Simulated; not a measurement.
# MnNi3 under changes of volume

One of the cells (11.596 Å³/atom); the others are scaled copies at fixed shape and fractional positions:

```
CELL_PARAMETERS angstrom
3.59300 0.00000 0.00000
0.00000 3.59300 0.00000
0.00000 0.00000 3.59300
ATOMIC_POSITIONS crystal
Ni 0.50000 0.50000 0.00000
Ni 0.50000 0.00000 0.50000
Ni 0.00000 0.50000 0.50000
Mn 0.00000 0.00000 0.00000
```

| Property | Result |
| --- | --- |
| Program | unnamed code |
| Functional | PBEsol |
| Potentials or basis | built-in PAW |
| Cutoff | 420 eV (not typed: the program's choice for these potentials) |
| k mesh | 7 × 7 × 7 |
| Occupations | fermi-dirac, width 0.05 eV |
| Spin | collinear spin, ferromagnetic start |
| Starting moments | [1.0, 1.0, 1.0, 4.0] μB |

| volume (Å³/atom) | energy over the lowest point (meV/atom) | pressure (GPa) | moment (μB per cell) |
| --- | --- | --- | --- |
| 10.900 | 0.00 | -2.8 | 4.57 |
| 11.132 | 6.75 | -6.6 | 4.66 |
| 11.364 | ? | ? | ? |
| 11.596 | 35.28 | -13.0 | 4.81 |
| 11.828 | 55.97 | -15.7 | 4.88 |
| 12.060 | 80.29 | -18.0 | 4.94 |
| 12.292 | 107.83 | -20.0 | 5.00 |

Q: What does the run at 11.364 Å³/atom give?

A: Energy over the lowest point 18.71 meV/atom; pressure -10.0 GPa; moment 4.74 μB per cell.

Worked out: A Birch-Murnaghan fit of order 3 (a polynomial in V^(-2/3)) to the other rows has its minimum at 10.75 Å³/atom, just outside them, with B0 = V·E''(V) = 203 GPa and B' = 4.6. It gives 18.70 meV/atom at 11.364 Å³/atom, against the run's 18.71, and -dE/dV = -9.9 GPa, against -10.0. A parabola through the other rows of the moment, of slope 0.332 μB per Å³/atom there, gives 4.74 μB, against the run's 4.74.

Energies are extrapolated to zero smearing.

Caveats: the PAW data sets come from PBE, with cores solved anew for the run's functional, which leaves a small shift of forces and pressure.

Time and hardware: 7 timed runs behind this (PBEsol single point; inputs of 4 atoms) needed 6.9 to 9.1 s of wall time each (median 7.8 s), on one thread of Intel Xeon at 2.3 GHz. Launch command: `dft run input.yaml --threads 1 --pin off --max-ram 3584MiB --backend cpu --events-out ev --progress --plain --runs-dir out`. The hosts were shared, so the times are rough. The program was a development build.
